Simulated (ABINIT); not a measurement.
# PtS (P4_2/mmc) in ABINIT: relaxation of cell and atoms with LDA

Aim: the relaxation of cell and atoms of PtS with LDA.

Program: ABINIT 10.8.3 (patched build). These are calculated values, not measurements. Logs are shortened: lines on timing, memory, paths and dates and some standing lists are left out, and cuts for length are marked. The log counts tension as positive stress, the text compression.

### 1 Starting point

Symmetry: P4_2/mmc, No. 131, tetragonal system. The conventional cell has a = 3.494 Å, b = 3.494 Å, c = 6.116 Å, α = 90.00°, β = 90.00°, γ = 90.00°. Pt (site symmetry mmm) has 4 S at 2.32 Å as nearest neighbours. S (site symmetry -4m2) has 4 Pt at 2.32 Å as nearest neighbours.

The cell comes from a database or a generator and needn't be the stable form of this composition.

### 2 Relaxation of cell and atoms, LDA

run.abi

```
pp_dirpath "./"
pseudos "Pt.LDA_PW-JTH.xml, S.LDA_PW-JTH.xml"

acell 3*1.0 Angstrom
rprim
     3.4944617300     0.0000000000     0.0000000000
     0.0000000000     3.4944617300     0.0000000000
     0.0000000000     0.0000000000     6.1162938900
ntypat 2
znucl 78 16
natom 4
typat 1 1 2 2
xcart
     0.0000000000     1.7472308650     0.0000000000
     1.7472308650     0.0000000000     3.0581469450
     0.0000000000     0.0000000000     1.5290734725
     0.0000000000     0.0000000000     4.5872204175 Angstrom
chkprim 0
chksymtnons 0
tolsym 1.0e-6

ecut 20.0
pawecutdg 40.0
pawovlp -1

kptopt 1
ngkpt 8 8 5
nshiftk 1
shiftk 0.0 0.0 0.0

ixc 7

nband 20
occopt 3
tsmear 0.05 eV

nstep 100
tolvrs 1.0e-9

iomode 3
prtwf 0
prtden 0
prteig 0
prtebands 0

ionmov 2
ntime 60
tolmxf 0.0002
optcell 2
dilatmx 1.08
ecutsm 0.5
```

Potentials or basis: JTH PAW LDA v2.0.

On the command line:

```bash
$ abinit run.abi > log 2>&1
```

run.abo:

```text
.Version 10.8.3 of ABINIT
 Symmetries : space group P4_2/m m c (#131); Bravais tP (primitive tetrag.)
================================================================================
 Values of the parameters that define the memory need of the present run
     intxc =       0    ionmov =       2      iscf =      17    lmnmax =      18
     lnmax =       6     mgfft =      54  mpssoang =       3    mqgrid =    3554
     natom =       4  nloc_mem =       2    nspden =       1   nspinor =       1
    nsppol =       1      nsym =      16    n1xccc =       1    ntypat =       2
    occopt =       3   xclevel =       1
       mpw =        2756          nfft =       48600          nkpt =          45
 PAW method is used; the additional fine FFT grid is defined by:
   mgfftf=        72    nfftf =    145800
================================================================================
================================================================================

--------------------------------------------------------------------------------
------------- Echo of variables that govern the present computation ------------
--------------------------------------------------------------------------------
 -outvars: echo values of preprocessed input variables --------
            acell      1.8897261259E+00  1.8897261259E+00  1.8897261259E+00 Bohr
              amu      1.95080000E+02  3.20660000E+01
          chkprim           0
      chksymtnons           0
          dilatmx      1.08000000E+00
             ecut      2.00000000E+01 Hartree
           ecutsm      5.00000000E-01 Hartree
           ionmov           2
              ixc           7
         kptrlatt        8    0    0      0    8    0      0    0    5
          kptrlen      5.28286050E+01
            natom           4
            nband          20
            ngfft          30      30      54
          ngfftdg          45      45      72
             nkpt          45
            nstep         100
             nsym          16
            ntime          60
           ntypat           2
           occopt           3
          optcell           2
        pawecutdg      4.00000000E+01 Hartree
          pawovlp     -1.0000000000E+00
           prtden           0
        prtebands           0
           prteig           0
            prtwf           0
            rprim      3.4944617300E+00  0.0000000000E+00  0.0000000000E+00
                       0.0000000000E+00  3.4944617300E+00  0.0000000000E+00
                       0.0000000000E+00  0.0000000000E+00  6.1162938900E+00
          spgroup         131
           tolmxf      2.00000000E-04
           tolsym      1.00000000E-06
           tolvrs      1.00000000E-09
           tsmear      1.83746611E-03 Hartree
            typat      1  1  2  2
           useylm           1
           xangst      0.0000000000E+00  1.7472308650E+00  0.0000000000E+00
                       1.7472308650E+00  0.0000000000E+00  3.0581469450E+00
                       0.0000000000E+00  0.0000000000E+00  1.5290734725E+00
                       0.0000000000E+00  0.0000000000E+00  4.5872204175E+00
            xcart      0.0000000000E+00  3.3017878136E+00  0.0000000000E+00
                       3.3017878136E+00  0.0000000000E+00  5.7790601788E+00
                       0.0000000000E+00  0.0000000000E+00  2.8895300894E+00
                       0.0000000000E+00  0.0000000000E+00  8.6685902682E+00
             xred      0.0000000000E+00  5.0000000000E-01  0.0000000000E+00
                       5.0000000000E-01  0.0000000000E+00  5.0000000000E-01
                       0.0000000000E+00  0.0000000000E+00  2.5000000000E-01
                       0.0000000000E+00  0.0000000000E+00  7.5000000000E-01
            znucl       78.00000   16.00000

================================================================================

 chkinp: Checking input parameters for consistency.

================================================================================
== DATASET  1 ==================================================================

--- !DatasetInfo
iteration_state: {dtset: 1, }
dimensions: {natom: 4, nkpt: 45, mband: 20, nsppol: 1, nspinor: 1, nspden: 1, mpw: 2756, }
cutoff_energies: {ecut:  20.0, pawecutdg:  40.0, }
electrons: {nelect:   3.20000000E+01, charge:   0.00000000E+00, occopt:   3.00000000E+00, tsmear:   1.83746611E-03, }
meta: {optdriver: 0, ionmov: 2, optcell: 2, iscf: 17, paral_kgb: 0, }
...

 Exchange-correlation functional for the present dataset will be:
  LDA: Perdew-Wang 92 LSD fit to Ceperley-Alder data - ixc=7
  J.P.Perdew and Y.Wang, PRB 45, 13244 (1992)

 Real(R)+Recip(G) space primitive vectors, cartesian coordinates (Bohr,Bohr^-1):
[... 35 lines left out ...]

================================================================================

=== [ionmov= 2] Broyden-Fletcher-Goldfarb-Shanno method (forces)
================================================================================

--- Iteration: ( 1/60) Internal Cycle: (1/1)
--------------------------------------------------------------------------------

---SELF-CONSISTENT-FIELD CONVERGENCE--------------------------------------------
[... 903 lines left out ...]
 Difference of energy with previous step (new-old):
           Absolute (Ha)=-8.67658E-08
           Relative     =-1.15416E-09

 At Broyd/MD step   8, gradients are converged :
  max grad (force/stress) = 2.7028E-05 < tolmxf= 2.0000E-04 ha/bohr (free atoms)

================================================================================

 ----iterations are completed or convergence reached----

 Mean square residual over all n,k,spin=   15.898E-09; max=  88.767E-07
 reduced coordinates (array xred) for    4 atoms
       0.000000000000      0.500000000000     -0.000000000000
       0.500000000000      0.000000000000      0.500000000000
      -0.000000000000      0.000000000000      0.250000000000
       0.000000000000     -0.000000000000      0.750000000000
 rms dE/dt=  5.9383E-30; max dE/dt=  0.0000E+00; dE/dt below (all hartree)
    1       0.000000000000      0.000000000000      0.000000000000
    2       0.000000000000      0.000000000000      0.000000000000
    3       0.000000000000      0.000000000000     -0.000000000000
    4       0.000000000000      0.000000000000     -0.000000000000

 cartesian coordinates (angstrom) at end:
    1      0.00000000000000     1.72489553202555    -0.00000000000000
    2      1.72489553202555     0.00000000000000     3.03142284702884
    3     -0.00000000000000     0.00000000000000     1.51571142351442
    4      0.00000000000000    -0.00000000000000     4.54713427054325

 cartesian forces (hartree/bohr) at end:
    1     -0.00000000000000    -0.00000000000000    -0.00000000000000
    2     -0.00000000000000    -0.00000000000000    -0.00000000000000
    3     -0.00000000000000    -0.00000000000000    -0.00000000000000
    4     -0.00000000000000    -0.00000000000000     0.00000000000000
 frms,max,avg= 4.3727748E-31 1.3082136E-30   0.000E+00  0.000E+00  0.000E+00 h/b

 cartesian forces (eV/Angstrom) at end:
    1     -0.00000000000000    -0.00000000000000    -0.00000000000000
    2     -0.00000000000000    -0.00000000000000    -0.00000000000000
    3     -0.00000000000000    -0.00000000000000    -0.00000000000000
    4     -0.00000000000000    -0.00000000000000     0.00000000000000
 frms,max,avg= 2.2485712E-29 6.7271047E-29   0.000E+00  0.000E+00  0.000E+00 e/A
 length scales=  6.519160302661  6.519160302661 11.457117905408 bohr
              =  3.449791064051  3.449791064051  6.062845694058 angstroms
 Fermi (or HOMO) energy (hartree) =   0.25289   Average Vxc (hartree)=  -0.40279
 Eigenvalues (hartree) for nkpt=  45  k points:
 kpt#   1, nband= 20, wtk=  0.00313, kpt=  0.0000  0.0000  0.0000 (reduced coord)
  -0.33244   -0.24820   -0.09399    0.00308    0.00308    0.07562    0.11267    0.12950
   0.14120    0.14120    0.15873    0.15873    0.16082    0.16732    0.17262    0.18748
   0.37224    0.37224    0.37933    0.43069
      occupation numbers for kpt#   1
   2.00000    2.00000    2.00000    2.00000    2.00000    2.00000    2.00000    2.00000
   2.00000    2.00000    2.00000    2.00000    2.00000    2.00000    2.00000    2.00000
   0.00000    0.00000    0.00000    0.00000
 prteigrs : prtvol=0 or 1, do not print more k-points.

--- !EnergyTerms
iteration_state     : {dtset: 1, itime: 8, icycle: 1, }
comment             : Components of total free energy in Hartree
kinetic             :  2.49564505909141E+01
hartree             :  1.12574843910892E+01
xc                  : -1.31086976577817E+01
Ewald energy        : -7.26993640082163E+01
psp_core            :  4.40325862715623E+00
local_psp           : -3.94191513519276E+01
PAW spherical_terms :  9.43312993510660E+00
internal            : -7.51768894736595E+01
'-kT*entropy'       : -8.03101832457059E-06
total_energy        : -7.51768975046778E+01
total_energy_eV     : -2.04566759477431E+03
...

--- !EnergyTermsDC
iteration_state     : {dtset: 1, itime: 8, icycle: 1, }
comment             : '"Double-counting" decomposition of free energy'
band_energy         :  1.91344453349918E+00
Ewald energy        : -7.26993640082163E+01
psp_core            :  4.40325862715623E+00
xc_dc               : -1.00942232454086E+01
PAW spherical_terms :  1.30000318229307E+00
internal            : -7.51768809106764E+01
'-kT*entropy'       : -8.03101832457059E-06
total_energy_dc     : -7.51768889416948E+01
total_energy_dc_eV  : -2.04566736176367E+03
...

--- !EnergyTermsWithPAWCore
iteration_state     : {dtset: 1, itime: 8, icycle: 1, }
comment             : 'Components of total free energy, including PAW core contributions'
Total energy        : -3.76031007597060E+04
Total energy DC     : -3.76031007511431E+04
Total energy (eV)   : -1.02323249881890E+06
Total energy DC (eV): -1.02323249858589E+06
...

 Cartesian components of stress tensor (hartree/bohr^3)
  sigma(1 1)=  6.32632315E-08  sigma(3 2)=  0.00000000E+00
  sigma(2 2)=  6.32632315E-08  sigma(3 1)=  0.00000000E+00
  sigma(3 3)=  2.70284512E-07  sigma(2 1)=  0.00000000E+00

-Cartesian components of stress tensor (GPa)         [Pressure= -3.8915E-03 GPa]
- sigma(1 1)=  1.86126853E-03  sigma(3 2)=  0.00000000E+00
- sigma(2 2)=  1.86126853E-03  sigma(3 1)=  0.00000000E+00
- sigma(3 3)=  7.95204490E-03  sigma(2 1)=  0.00000000E+00

== END DATASET(S) ==============================================================
================================================================================

 -outvars: echo values of variables after computation  --------
            acell      6.5191603027E+00  6.5191603027E+00  1.1457117905E+01 Bohr
           etotal     -7.5176888942E+01
            fcart     -0.0000000000E+00 -0.0000000000E+00 -4.8197342317E-31
                      -0.0000000000E+00 -0.0000000000E+00 -4.8197342317E-31
                      -0.0000000000E+00 -0.0000000000E+00 -3.4426673084E-31
                      -0.0000000000E+00 -0.0000000000E+00  1.3082135772E-30
           strten      6.3263231504E-08  6.3263231504E-08  2.7028451238E-07
                       0.0000000000E+00  0.0000000000E+00  0.0000000000E+00
           xangst      0.0000000000E+00  1.7248955320E+00 -1.0009128954E-31
                       1.7248955320E+00  2.0176678714E-33  3.0314228470E+00
                      -1.1369431566E-30  1.1389608245E-30  1.5157114235E+00
                       1.1369431566E-30 -1.1429961603E-30  4.5471342705E+00
             xred      0.0000000000E+00  5.0000000000E-01 -1.6508962060E-32
                       5.0000000000E-01  5.8486668727E-34  5.0000000000E-01
                      -3.2956870012E-31  3.3015356680E-31  2.5000000000E-01
                       3.2956870012E-31 -3.3132330018E-31  7.5000000000E-01
 Calculation completed.
```

Wall time 11 min (1 thread of Arm Neoverse V1, shared host); peak memory 0.18 GiB.

What came out:

```
Free energy                            : -2045.6674 eV
Relaxed volume                         : 18.04 Å³/atom
Relaxed cell                           : a = 3.450 Å, b = 3.450 Å, c = 6.063 Å, α = 90.00°, β = 90.00°, γ = 90.00°
Space group after relaxing (to 0.05 Å) : P4_2/mmc (No. 131)
Energy gained by relaxing              : 10.4 meV/atom
Ionic steps                            : 8
Pressure after relaxing                : 0.0 GPa
Band gap on the k mesh                 : 0.40 eV, direct
```

The path:
```tsv
step	energy change (eV)	largest force (eV/Å)	pressure (GPa)	volume (Å³)
1	0.0000	0.0000	-5.23	74.69
2	-0.0304	0.0000	-2.77	73.50
3	-0.0410	0.0000	0.12	72.23
4	-0.0412	0.0000	-0.03	72.28
5	-0.0416	0.0000	-0.20	72.30
6	-0.0418	0.0000	-0.16	72.24
7	-0.0418	0.0000	-0.04	72.17
8	-0.0418	0.0000	0.00	72.15
```

Final structure:
```
CELL_PARAMETERS angstrom
3.44979 0.00000 0.00000
0.00000 3.44979 0.00000
0.00000 0.00000 6.06285
ATOMIC_POSITIONS crystal
Pt 0.00000 0.50000 0.00000
Pt 0.50000 0.00000 0.50000
S 0.00000 0.00000 0.25000
S 0.00000 0.00000 0.75000
```

Caveat: spin-orbit coupling is left out, which moves the levels of the heavy elements; an odd mesh through Γ misses points on the zone boundary, where band edges often lie; the atomic spheres overlap. LDA gaps usually lie below the measured ones, often by a third to a half.
